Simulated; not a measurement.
# CaNi2As2 (I4/mmm): equation of state, part 2 of 4

How stiff is CaNi2As2 (I4/mmm)? Energies and pressures are computed at volumes on both sides of the relaxed cell and fitted.

DFT PBE, scalar-relativistic, plane waves, PAW.

## (3) Scaling the volume by 1.020

Input file input.yaml:

```yaml
crystal:
  lattice:
    - [-2.0614434646, 2.0614434646, 5.0387043558]
    - [2.0614434646, -2.0614434646, 5.0387043558]
    - [2.0614434646, 2.0614434646, -5.0387043558]
  atoms:
    - { symbol: Ca, position: [0.0, 0.0, 0.0] }
    - { symbol: Ni, position: [0.75, 0.25, 0.5] }
    - { symbol: Ni, position: [0.25, 0.75, 0.5] }
    - { symbol: As, position: [0.3681405882, 0.3681405882, 0.0] }
    - { symbol: As, position: [0.6318594118, 0.6318594118, 0.0] }
basis:
  ecutwfc: 420
  ecutrho_ratio: 4
kpoints:
  mp_grid: { grid: [14, 14, 14] }
hamiltonian:
  xc: pbe
scf:
  occupations: { method: gaussian, width: 0.05 }
output:
  forces: true
  stress: true
  eigenvalues: true
relax:
  f_tol: 0.01
  max_steps: 40
  cell: { stress_tol: 0.1, fix: [volume] }
```

Started as:

```console
dft run input.yaml --threads 2 --pin off --max-ram 5120MiB --backend cpu --events-out ev --progress --plain --runs-dir out
```

Standard output:

```text
Warning: RAYON_NUM_THREADS=2 ignored (pool sized by the plan → 2); use --threads N
Engine: dft, aarch64-unknown-linux-gnu
Pseudopotentials: kind: paw
Pseudopotential: Ca, paw, valence charge 10, recommended cutoff 420 eV (normal), Ca.paw
Pseudopotential: Ni, paw, valence charge 18, recommended cutoff 420 eV (normal), Ni.paw
Pseudopotential: As, paw, valence charge 15, recommended cutoff 420 eV (normal), As.paw
Functional definition: PBE
  parameter kappa = 0.804
  parameter beta = 0.06672455060314922
  exchange = pbe_x(kappa = kappa, mu = beta*pi^2/3)
  correlation = pbe_c(beta = beta)
Crystal: 5 atoms, lattice volume = 85.649 Å³
Basis set: ecut = 420 eV, 1677 PW (Γ), exchange–correlation on 80×80×80 points (8 copies of the dense FFT grid, shifted against one another)
Bands: 46, of which v1, the nominal top of the filled ones, is band 38 counted from 1 (37 counted from 0)
Symmetry: 16 space group operations
Space group: I4/mmm (ITA 139), of the structure as read, at distance tolerance 4.4e-5 Å
k-points: 244 of 2744
Non-local potential: Ca, projectors of the file, l = 0: 3, l = 1: 2, l = 2: 2
Non-local potential: Ni, projectors of the file, l = 0: 3, l = 1: 2, l = 2: 3, l = 3: 1
Non-local potential: As, projectors of the file, l = 0: 2, l = 1: 2, l = 2: 3, l = 3: 1
PAW form: soft (Blöchl's): semilocal exchange-correlation on the pseudo side does not see the compensation charge
PAW one-centre angular grid: Ca, 110 points (default); XC on 64 Gauss nodes
PAW one-centre angular grid: Ni, 590 points (default); XC on 64 Gauss nodes
PAW one-centre angular grid: As, 590 points (default); XC on 64 Gauss nodes
Initial density: superposition of atomic densities (neutral atoms: chi_scale 0, normalization atom), corrected by the library's trained network
Initial wavefunctions: pseudopotential atomic-orbital guess
Functional: x = pbe(κ = 0.804, μ = 0.2195149727645171), c = pbe(β = 0.06672455060314922)
SCF iter   1: F=—  HF=-23211.902491 eV  |F-HF|=—  |Δ(HF+E_count)|=         —  Δρ=4.39e-3  dr2=1.67e-2  ethr=1.77e-3  ⟨swp⟩=6.8  Hψ=44951  notcnv=0  defer=80
preconditioner: auto → Kerker (q_TF=auto, 2.674 Å⁻¹)  [metal: Δε(μ)=0.001 eV  Ē_g=9.762 eV  σ=0.050 eV  W_gap=0.01  n_scr=32 (ndim 8)  ℏωp=24.7 eV  f_vac=0.000  D(μ)=2.66/eV (n_scr^D=14)]
SCF iter   2: F=—  HF=-23211.902199 eV  |F-HF|=—  |Δ(HF+E_count)|=   2.92e-4  Δρ=1.34e-3  dr2=1.43e-3  ethr=2.19e-5  ⟨swp⟩=2.0  Hψ=17508  notcnv=0  defer=286
SCF iter   3: F=—  HF=-23211.902043 eV  |F-HF|=—  |Δ(HF+E_count)|=   1.56e-4  Δρ=7.09e-4  dr2=6.67e-4  ethr=1.88e-6  ⟨swp⟩=2.0  Hψ=15504  notcnv=0  defer=286
SCF iter   4: F=—  HF=-23211.901993 eV  |F-HF|=—  |Δ(HF+E_count)|=   5.07e-5  Δρ=2.18e-4  dr2=7.45e-5  ethr=8.78e-7  ⟨swp⟩=1.9  Hψ=12001  notcnv=0  defer=286
SCF iter   5: F=—  HF=-23211.901985 eV  |F-HF|=—  |Δ(HF+E_count)|=   7.53e-6  Δρ=5.80e-5  dr2=2.36e-6  ethr=9.80e-8  ⟨swp⟩=2.0  Hψ=14046  notcnv=0  defer=286
SCF iter   6: F=—  HF=-23211.901985 eV  |F-HF|=—  |Δ(HF+E_count)|=   1.51e-7  Δρ=2.29e-5  dr2=4.48e-7  ethr=3.11e-9  ⟨swp⟩=2.0  Hψ=16766  notcnv=0  defer=286
SCF iter   7: F=-23211.901985 eV  HF=-23211.901985 eV  |F-HF|=1.32e-9  |Δ(HF+E_count)|=   4.24e-8  Δρ=8.00e-6  dr2=5.73e-8  ethr=1.32e-10  ⟨swp⟩=9.1  Hψ=52756  notcnv=0
SCF 1 converged in 7 iterations: F = -23211.901985 eV  dr2 = 5.73e-8
relax step   1: F+E_penalty+E_count = -23211.90198491 eV  Δ(F+E_penalty+E_count) = +0.000e0 eV  max|allowed force component| = 1.202e-1 eV/Å  Δτ_max = 0.0000 Å  P = -1.879 GPa  Ω = 85.649 Å³  fix = [volume]  reactions: volume -1.879 GPa  (7 SCF iters, dr2 threshold 1.00e-7 eV, accepted)
Initial density: handed on by an earlier stage of this run
Initial wavefunctions: those handed on with the density
iter 1 solved again at ethr=3.23e-7 eV; its pass at ethr=3.10e-3 eV (dr2=2.45e-4 eV) is discarded
SCF iter   1: F=—  HF=-23211.903134 eV  |F-HF|=—  |Δ(HF+E_count)|=         —  Δρ=6.64e-4  dr2=2.51e-4  ethr=3.23e-7  ⟨swp⟩=2.0  Hψ=46671  notcnv=0
preconditioner: auto → Kerker (q_TF=auto, 2.674 Å⁻¹)  [metal: Δε(μ)=0.004 eV  Ē_g=9.751 eV  σ=0.050 eV  W_gap=0.04  n_scr=32 (ndim 8)  ℏωp=24.7 eV  f_vac=0.000  D(μ)=2.63/eV (n_scr^D=14)]
SCF iter   2: F=—  HF=-23211.903114 eV  |F-HF|=—  |Δ(HF+E_count)|=   1.94e-5  Δρ=2.70e-4  dr2=4.34e-5  ethr=3.23e-7  ⟨swp⟩=1.0  Hψ=11231  notcnv=0
SCF iter   3: F=—  HF=-23211.903109 eV  |F-HF|=—  |Δ(HF+E_count)|=   5.59e-6  Δρ=1.07e-4  dr2=8.02e-6  ethr=5.71e-8  ⟨swp⟩=2.1  Hψ=13505  notcnv=0
iter 4 did not close the SCF: its close was put off for the readings that it lacked (scf_convergence_deferred on its scf_iter line)
SCF iter   4: F=-23211.903108 eV  HF=-23211.903108 eV  |F-HF|=2.35e-7  |Δ(HF+E_count)|=   8.57e-7  Δρ=2.07e-5  dr2=4.76e-7  ethr=1.06e-8  ⟨swp⟩=2.0  Hψ=13440  notcnv=0
iter 5 did not close the SCF: its close was put off for the readings that it lacked (scf_convergence_deferred on its scf_iter line)
SCF iter   5: F=-23211.903108 eV  HF=-23211.903108 eV  |F-HF|=1.02e-8  |Δ(HF+E_count)|=   1.01e-7  Δρ=5.09e-6  dr2=3.49e-8  ethr=6.26e-10  ⟨swp⟩=2.0  Hψ=14530  notcnv=0
SCF iter   6: F=-23211.903108 eV  HF=-23211.903108 eV  |F-HF|=2.59e-9  |Δ(HF+E_count)|=   2.51e-9  Δρ=2.22e-6  dr2=7.13e-9  ethr=4.59e-11  ⟨swp⟩=1.7  Hψ=34685  notcnv=0
SCF 2 converged in 6 iterations: F = -23211.903108 eV  dr2 = 7.13e-9
relax step   2: F+E_penalty+E_count = -23211.90310773 eV  Δ(F+E_penalty+E_count) = -1.123e-3 eV  max|allowed force component| = 5.247e-2 eV/Å  Δτ_max = 0.0061 Å  P = -1.728 GPa  Ω = 85.649 Å³  energy of the carried Pulay correction = +2.216e-16 eV  fix = [volume]  reactions: volume -1.728 GPa  (6 SCF iters, dr2 threshold 5.00e-7 eV, accepted)
iter 1 solved again at ethr=1.73e-7 eV; its pass at ethr=3.10e-3 eV (dr2=1.31e-4 eV) is discarded
SCF iter   1: F=—  HF=-23211.903388 eV  |F-HF|=—  |Δ(HF+E_count)|=         —  Δρ=4.97e-4  dr2=1.33e-4  ethr=1.73e-7  ⟨swp⟩=2.1  Hψ=46535  notcnv=0
preconditioner: auto → Kerker (q_TF=auto, 2.674 Å⁻¹)  [metal: Δε(μ)=0.005 eV  Ē_g=9.755 eV  σ=0.050 eV  W_gap=0.06  n_scr=32 (ndim 8)  ℏωp=24.7 eV  f_vac=0.000  D(μ)=2.65/eV (n_scr^D=14)]
SCF iter   2: F=—  HF=-23211.903378 eV  |F-HF|=—  |Δ(HF+E_count)|=   1.05e-5  Δρ=2.07e-4  dr2=2.40e-5  ethr=1.73e-7  ⟨swp⟩=1.0  Hψ=11229  notcnv=0
SCF iter   3: F=—  HF=-23211.903375 eV  |F-HF|=—  |Δ(HF+E_count)|=   3.22e-6  Δρ=7.90e-5  dr2=4.24e-6  ethr=3.15e-8  ⟨swp⟩=2.1  Hψ=13697  notcnv=0
SCF iter   4: F=—  HF=-23211.903374 eV  |F-HF|=—  |Δ(HF+E_count)|=   4.88e-7  Δρ=1.59e-5  dr2=3.00e-7  ethr=5.58e-9  ⟨swp⟩=2.0  Hψ=13526  notcnv=0
iter 5 did not close the SCF: its close was put off for the readings that it lacked (scf_convergence_deferred on its scf_iter line)
SCF iter   5: F=-23211.903374 eV  HF=-23211.903374 eV  |F-HF|=8.24e-9  |Δ(HF+E_count)|=   6.51e-8  Δρ=4.00e-6  dr2=2.26e-8  ethr=3.95e-10  ⟨swp⟩=2.0  Hψ=14308  notcnv=0
SCF iter   6: F=-23211.903374 eV  HF=-23211.903374 eV  |F-HF|=1.38e-9  |Δ(HF+E_count)|=   2.06e-9  Δρ=1.73e-6  dr2=4.05e-9  ethr=2.98e-11  ⟨swp⟩=2.2  Hψ=35277  notcnv=0
SCF 3 converged in 6 iterations: F = -23211.903374 eV  dr2 = 4.05e-9
relax step   3: F+E_penalty+E_count = -23211.90337410 eV  Δ(F+E_penalty+E_count) = -2.664e-4 eV  max|allowed force component| = 1.098e-3 eV/Å  Δτ_max = 0.0048 Å  P = -1.608 GPa  Ω = 85.649 Å³  energy of the carried Pulay correction = +1.329e-15 eV  fix = [volume]  reactions: volume -1.608 GPa  (6 SCF iters, dr2 threshold 1.72e-7 eV, accepted)
Initial wavefunctions: pseudopotential atomic-orbital guess (no wavefunctions were taken with the density)
iter 1 solved again at ethr=2.12e-6 eV; its pass at ethr=3.10e-3 eV (dr2=1.61e-3 eV) is discarded
SCF iter   1: F=—  HF=-23211.903374 eV  |F-HF|=—  |Δ(HF+E_count)|=         —  Δρ=2.30e-6  dr2=7.14e-9  ethr=2.12e-6  ⟨swp⟩=2.1  Hψ=68210  notcnv=0
eigensolver tolerance schedule: the retry pair's looser diagonalisation over-reported the residual by 225247.83 of it (diagonalisation noise at an unbounded share of the residual, at the tolerance the schedule requests for it); recorded, not acted on — ethr = c·dr2/N_el stays at c = 1.0e-1
preconditioner: auto → Kerker (q_TF=auto, 2.674 Å⁻¹)  [metal: Δε(μ)=0.004 eV  Ē_g=9.756 eV  σ=0.050 eV  W_gap=0.05  n_scr=32 (ndim 8)  ℏωp=24.7 eV  f_vac=0.000  D(μ)=2.65/eV (n_scr^D=14)]
SCF iter   2: F=—  HF=-23211.903374 eV  |F-HF|=—  |Δ(HF+E_count)|=   1.57e-7  Δρ=1.71e-6  dr2=2.83e-9  ethr=9.39e-12  ⟨swp⟩=3.9  Hψ=32133  notcnv=0
SCF iter   3: F=—  HF=-23211.903374 eV  |F-HF|=—  |Δ(HF+E_count)|=  1.09e-11  Δρ=7.47e-7  dr2=9.24e-10  ethr=3.72e-12  ⟨swp⟩=1.0  Hψ=11224  notcnv=0
iter 4 did not close the SCF: its close was put off for the readings that it lacked (scf_convergence_deferred on its scf_iter line)
SCF iter   4: F=-23211.903374 eV  HF=-23211.903374 eV  |F-HF|=7.64e-11  |Δ(HF+E_count)|=  4.00e-11  Δρ=2.96e-7  dr2=1.61e-10  ethr=1.22e-12  ⟨swp⟩=2.2  Hψ=17369  notcnv=0
iter 5 did not close the SCF: its close was put off for the readings that it lacked (scf_convergence_deferred on its scf_iter line)
SCF iter   5: F=-23211.903374 eV  HF=-23211.903374 eV  |F-HF|=4.73e-11  |Δ(HF+E_count)|=  1.82e-11  Δρ=2.72e-7  dr2=5.34e-11  ethr=1.00e-12  ⟨swp⟩=1.0  Hψ=11224  notcnv=0
SCF iter   6: F=-23211.903374 eV  HF=-23211.903374 eV  |F-HF|=7.28e-12  |Δ(HF+E_count)|=  1.09e-11  Δρ=8.03e-8  dr2=8.33e-12  ethr=1.00e-12  ⟨swp⟩=3.0  Hψ=34964  notcnv=0
SCF 4 converged in 6 iterations: F = -23211.903374 eV  dr2 = 8.33e-12
relax step   4: F+E_penalty+E_count = -23211.90337390 eV  Δ(F+E_penalty+E_count) = +1.974e-7 eV  max|allowed force component| = 1.082e-3 eV/Å  Δτ_max = 0.0000 Å  P = -1.608 GPa  Ω = 85.649 Å³  fix = [volume]  reactions: volume -1.608 GPa  stress off target by 3.43e-3 GPa on what of the cell is left free  SCF on the basis re-selected at this cell (its energy is not comparable with the rows above)  (6 SCF iters)
basis re-selected at this cell: Δ(F+E_penalty+E_count) = +1.974e-7 eV, ΔP = +0.000 GPa vs the last step (what re-selecting the basis moved, of the pressure what is left beyond the Pulay correction that the steps carried, after the strain that the cell walked since its last selection, with what the two solves' SCF thresholds leave and, on support functions, any second-order correction that the steps lacked; it is no measure of the basis error at this ecutwfc). This SCF's stress stands 3.43e-3 GPa from its target on what of the cell is left free (relax.cell.stress_tol is 1.00e-1 GPa) and its largest allowed force component is 1.08e-3 eV/Å (relax.f_tol is 1.00e-2 eV/Å): within both
SCF converged after 6 iterations
Free energy (F): -23211.903374 eV
Harris-Foulkes:  -23211.903374 eV  (|F-HF|=7.28e-12)
Internal energy: -23211.900057 eV  (E = F + TS)
E sigma→0 (E₀):  -23211.901716 eV
Entropy (-TS):   -0.003317 eV (-0.663 meV/atom)
Fermi energy:    12.874252 eV
--- Per-component energies (eV) ---
  E_band       = -1246.722456
  E_kinetic    = 1055.266573
  E_local      = -13340.463170  (includes V_loc(G=0)·N_el)
  E_nonlocal   = 6.401329
  E_hartree    = 6127.995546
  E_xc         = -466.098513
  E_vxc        = -549.756466  (∫ρ·V_xc dr)
  E_paw        = -7800.947801  (= ΣΔE_a)
  E_vpaw       = -674.162775  (= ΣTr[D̂ρ^β])
  E_aug_tail   = 0.000955  (compensation charges beyond the density's cutoff)
  E_ewald      = -8794.054976
  E_smearing   = -0.003317  (= −TS)
  E_closure    = 0.000000  (closes the sum)
  Σ components = -23211.903374   (vs F -23211.903374, Δ=0.00e0)
--- Forces (eV/Å), atoms counted from 1 ---
  atom   1  Ca     0.00000000     0.00000000     0.00000000
  atom   2  Ni    -0.00000000    -0.00000000     0.00000000
  atom   3  Ni    -0.00000000    -0.00000000     0.00000000
  atom   4  As     0.00000000     0.00000000    -0.00108167
  atom   5  As     0.00000000     0.00000000     0.00108167
  max |Σ_I F_I| component: 1.73e-17 eV/Å
--- Stress (GPa, compression-positive) ---
       -1.606497       0.000000       0.000000
        0.000000      -1.606497       0.000000
        0.000000       0.000000      -1.611641
  P = ⅓ Tr σ = -1.6082 GPa (-16.082 kbar)
--- Band table (eV; the first three rows and the last of 244) ---
  k-point 0: bands = ["-90.2049", "-90.2024", "-50.6413", "-50.6378", "-50.6284", "-50.6284", "-50.6103", "-50.6103", "-28.1593", "-23.0959", "-23.0629", "-23.0629", "-23.0480", "-23.0480", "-23.0447", "-22.9930", "-22.9925", "-22.9844", "-22.9809", "-9.1898", "-9.1898", "-9.1751", "-0.3453", "2.5394", "6.7497", "9.0948", "9.0948", "9.7265", "9.7532", "9.7532", "10.1767", "11.2601", "11.3107", "11.5271", "11.6667", "11.6667", "12.0691", "13.5926", "13.7036", "13.7036", "15.1573", "15.8122", "16.0241", "16.4990", "17.2028", "17.7905"]
  k-point 1: bands = ["-90.2048", "-90.2025", "-50.6412", "-50.6379", "-50.6285", "-50.6274", "-50.6113", "-50.6102", "-28.1590", "-23.0959", "-23.0630", "-23.0629", "-23.0481", "-23.0480", "-23.0447", "-22.9929", "-22.9924", "-22.9844", "-22.9810", "-9.1933", "-9.1921", "-9.1743", "-0.2858", "2.5278", "6.7992", "8.9504", "9.0896", "9.5670", "9.7521", "9.7852", "10.2109", "11.2412", "11.3083", "11.4870", "11.5543", "11.6251", "12.1600", "13.0497", "13.4194", "14.3859", "15.5179", "15.7942", "16.3755", "16.7041", "17.2097", "17.7957"]
  k-point 2: bands = ["-90.2046", "-90.2027", "-50.6409", "-50.6381", "-50.6288", "-50.6247", "-50.6141", "-50.6100", "-28.1583", "-23.0959", "-23.0634", "-23.0630", "-23.0483", "-23.0478", "-23.0446", "-22.9928", "-22.9921", "-22.9843", "-22.9811", "-9.2024", "-9.1987", "-9.1724", "-0.1176", "2.4975", "6.9156", "8.6327", "9.0742", "9.0969", "9.8197", "9.8712", "10.2874", "11.2074", "11.2804", "11.3855", "11.4057", "11.5182", "12.2534", "12.5934", "13.0233", "15.2246", "15.8202", "15.9075", "17.0924", "17.2805", "17.3581", "17.5761"]
  k-point 243: bands = ["-90.2049", "-90.2024", "-50.6413", "-50.6378", "-50.6284", "-50.6284", "-50.6103", "-50.6103", "-28.1591", "-23.0966", "-23.0645", "-23.0645", "-23.0463", "-23.0463", "-23.0440", "-22.9942", "-22.9912", "-22.9827", "-22.9826", "-9.1900", "-9.1900", "-9.1841", "0.7260", "0.8072", "7.8058", "9.2869", "9.2869", "9.3677", "9.3677", "9.9402", "10.1945", "10.8751", "11.5300", "11.7088", "11.7088", "12.0690", "13.0016", "13.3583", "13.8387", "14.6519", "14.9243", "14.9243", "16.4302", "16.6917", "17.0920", "17.0920"]
--- Relaxed structure (3 steps of the walk, 3 accepted, 1 SCFs on fresh bases) ---
  F+E_penalty+E_count = -23211.90337390 eV   max|allowed force component| = 1.082e-3 eV/Å   (the final SCF, on the basis selected at the relaxed cell)
  cell:  # Å, volume = 85.6489 Å³
    - [-2.0604490637901876, 2.0604490637901876, 5.0435690242310365]
    - [2.0604490637901876, -2.0604490637901876, 5.0435690242310365]
    - [2.0604490637901876, 2.0604490637901876, -5.0435690242310365]
  atoms:
    - { symbol: Ca, position: [3.442796706220686e-20, 3.442796706220686e-20, -3.7808447709258105e-35] }
    - { symbol: Ni, position: [0.75, 0.25, 0.5] }
    - { symbol: Ni, position: [0.25, 0.75, 0.5] }
    - { symbol: As, position: [0.36705432999732535, 0.36705432999732535, 2.553522829538167e-36] }
    - { symbol: As, position: [0.6329456700026747, 0.6329456700026747, -6.062972271610607e-36] }
```

It took 1.9 min on 2 threads of Arm Neoverse V1, shared host; peak memory 0.92 GiB.

How the relaxation went:

| step | energy from step 1 (meV/atom) | largest force component (eV/Å) | pressure (GPa) | volume (Å³/atom) |
| --- | --- | --- | --- | --- |
| 1 | 0.0 | 0.120 | -1.88 | 17.130 |
| 2 | -0.2 | 0.052 | -1.73 | 17.130 |
| 3 | -0.3 | 0.001 | -1.61 | 17.130 |
| 4 | -0.3 | 0.001 | -1.61 | 17.130 |

Step 1 is the start. Step 4 repeats the geometry before it on a plane-wave basis chosen anew for the final cell, which leaves the energy as it was. The run keeps the 16 symmetry operations that it found, so it can't reach a distortion that breaks them.

In short: volume 17.130 Å³/atom, pressure -1.61 GPa, metallic.

(Continued in part 3 of 4.)
